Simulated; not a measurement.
Runs of the program on LiCl. The structure is cubic, space group Fm-3m (No. 225). Conventional cell: a = 5.130 Å, b = 5.130 Å, c = 5.130 Å, α = 90.00°, β = 90.00°, γ = 90.00°. Cl (site symmetry m-3m) has 6 Li at 2.56 Å as nearest neighbours. Around Li (site symmetry m-3m) lie 6 Cl at 2.56 Å.

```tsv
task	level	potentials or basis	cell	k mesh	cutoff (eV)	smearing	basis error allowed	mesh quality	gap on the mesh (eV)	pressure (GPa)	relaxed volume (Å³/atom)
single point	PBE	all-electron LAPW, scalar-relativistic	as given	5 × 5 × 5	147	fermi-dirac 0.02 eV	0.002 eV/atom	coarse	6.33	0.4	-
relaxation of cell and atoms	PBEsol+D3(BJ)	all-electron LAPW, scalar-relativistic	relaxed	9 × 9 × 9	-	fermi-dirac 0.05 eV	0.001 eV/atom	not flagged	6.67	0.0	15.37
relaxation of cell and atoms	revPBE+D4	all-electron LAPW, scalar-relativistic	relaxed	9 × 9 × 9	-	fermi-dirac 0.05 eV	0.001 eV/atom	not flagged	6.63	0.0	16.56
Born charges and dielectric tensor	PBEsol	all-electron PAW datasets made for the crystal	as given	9 × 9 × 9	220	fixed	-	not flagged	6.13	-	-
single point	PBE0	all-electron PAW datasets made for the crystal	as given	6 × 6 × 6	220	fermi-dirac 0.05 eV	-	not flagged	8.44	-	-
relaxation of cell and atoms	RPBE	all-electron LAPW, scalar-relativistic	relaxed	9 × 9 × 9	-	fermi-dirac 0.05 eV	0.001 eV/atom	not flagged	6.18	0.0	(b)
relaxation of cell and atoms	RPBE+D3(BJ)	all-electron LAPW, scalar-relativistic	relaxed	9 × 9 × 9	-	fermi-dirac 0.05 eV	0.001 eV/atom	not flagged	7.18	0.0	13.49
relaxation of cell and atoms	RPBE+D4	all-electron LAPW, scalar-relativistic	relaxed	9 × 9 × 9	-	fermi-dirac 0.05 eV	0.001 eV/atom	not flagged	6.68	0.0	16.58
single point	PBE	all-electron LAPW, scalar-relativistic	as given	5 × 5 × 5	138	fermi-dirac 0.04 eV	0.003 eV/atom	coarse	6.33	0.4	-
relaxation of cell and atoms	BLYP	all-electron LAPW, scalar-relativistic	relaxed	9 × 9 × 9	-	fermi-dirac 0.05 eV	0.001 eV/atom	not flagged	6.13	0.0	17.90
band structure	r2SCAN	all-electron LAPW, scalar-relativistic	as given	9 × 9 × 9	161	fermi-dirac 0.05 eV	0.001 eV/atom	not flagged	(a)	-0.4	-
```

Alike in all rows: no spin polarisation.

Task: Fill in the values left out.

Result: (a) 7.23; (b) 18.19.

Caveats: some runs use coarse meshes; an odd mesh through Γ misses points on the zone boundary, where band edges often lie (some runs); the program warned that the printed levels may be off, so bands, gaps and densities of states are rough (some runs); the volume moved by over 15 % (some runs); the volume moved by -20 % from the deposited cell, more than functionals usually miss (some runs).

Not every run made on this cell is shown here.

Timing: 11 timed runs behind this (inputs of 2 atoms) took 1 to 32 s of wall time each (median 7.3 s), on one thread of various Arm Neoverse and Intel Xeon processors. For example: PBE single point (2 runs), 1 to 1.1 s each; revPBE+D4 cell relaxation, 5.8 s; PBEsol+D3(BJ) cell relaxation, 5.8 s; RPBE+D3(BJ) cell relaxation, 7.9 s; BLYP cell relaxation, 9.8 s; PBE0 single point, 32 s. Launch command: `dft run input.yaml --threads 1 --pin off --max-ram 3072MiB --backend cpu --events-out ev --progress --plain --runs-dir out`. The times give a sense of scale, and aren't a controlled comparison. The hosts were shared, and the program was a development build.
